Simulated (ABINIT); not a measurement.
Runs of ABINIT 10.8.3 (patched build) on CuAu. It takes space group P4/mmm (No. 123, tetragonal). The conventional cell has a = 2.811 Å, b = 2.811 Å, c = 3.685 Å, α = 90.00°, β = 90.00°, γ = 90.00°. Au (site symmetry 4/mmm) is surrounded by 8 Cu at 2.71 Å and 4 Au at 2.81 Å. Cu (site symmetry 4/mmm) is surrounded by 8 Au at 2.71 Å and 4 Cu at 2.81 Å. 

```tsv
task	level	potentials or basis	cell	k mesh	cutoff (eV)	smearing	cell freedom (optcell)	optimiser (ionmov)	cutoff smearing ecutsm (Ha)	force stop (Ha/bohr)	fine-grid cutoff	mesh quality	gap on the mesh (eV)	pressure (GPa)	relaxed volume (Å³/atom)
relaxation of cell and atoms	PBEsol	unnamed-code PAW PBE default generated set, frozen core	relaxed	7 × 7 × 5	419	fermi-dirac 0.05 eV	2	2	0.5	2e-05	838.111 eV	not flagged	none	0.0	14.19
single point	PBE	unnamed-code PAW PBE default generated set, frozen core	cell relaxed	7 × 7 × 5	419	fermi-dirac 0.05 eV	-	-	-	-	838.111 eV	not flagged	none	-0.1	-
phonons	PBE	unnamed-code PAW PBE default generated set, frozen core	cell relaxed at zero pressure by an earlier run	12 × 12 × 8	419	fermi-dirac 0.1 eV	-	-	0.5	-	838.111 eV	not flagged	none	0.4	-
positron lifetime	PBEsol	JTH PAW PBE v2.0	as given	6 × 6 × 5	599	methfessel-paxton 0.1 eV	-	-	-	-	1197.3 eV	coarse	none	-	-
relaxation of cell and atoms	PBE	unnamed-code PAW PBE default generated set, frozen core	relaxed	7 × 7 × 5	419	fermi-dirac 0.05 eV	2	2	0.5	2e-05	838.111 eV	not flagged	none	0.0	(a)
positron lifetime	LDA	JTH PAW LDA v2.0	as given	6 × 6 × 5	599	fermi-dirac 0.136 eV	-	-	-	-	1197.3 eV	coarse	none	-	-
phonons	PBEsol	unnamed-code PAW PBE default generated set, frozen core	cell relaxed at zero pressure by an earlier run	12 × 12 × 8	419	fermi-dirac 0.136 eV	-	-	0.5	-	838.111 eV	not flagged	none	(b)	-
single point	PBEsol	unnamed-code PAW PBE default generated set, frozen core	cell relaxed	7 × 7 × 5	419	fermi-dirac 0.05 eV	-	-	-	-	838.111 eV	not flagged	none	0.0	-
```

Alike in all rows: no spin polarisation.

**Question.** Estimate the missing entries.

**Answer.** (a) 14.97; (b) 0.5.

Caveats: some runs use coarse meshes; the atomic spheres overlap (some runs); the PAW data sets were made with another functional, which shifts forces and pressure a little (some runs); the PAW basis is incomplete for the positron (some runs).

A k mesh can miss the band edges, and the runs leave out spin-orbit coupling on Au.

A gap of «none» marks a metal or a gap under the smearing width.

The runs don't all hold the same shells in valence.

Run times: 8 timed runs behind this needed 14 s to 25 min of wall time each (median 3.4 min), on one thread of various AMD EPYC, Arm Neoverse and Intel Xeon processors. For example: PBE single point (2 atoms), 35 s; PBEsol single point (2 atoms), 99 s; PBE cell relaxation (2 atoms), 5.1 min; PBEsol cell relaxation (2 atoms), 12 min; PBE phonon run, 15 min; PBEsol phonon run, 25 min. This isn't a like-for-like benchmark. The hosts were shared, so the times are rough.
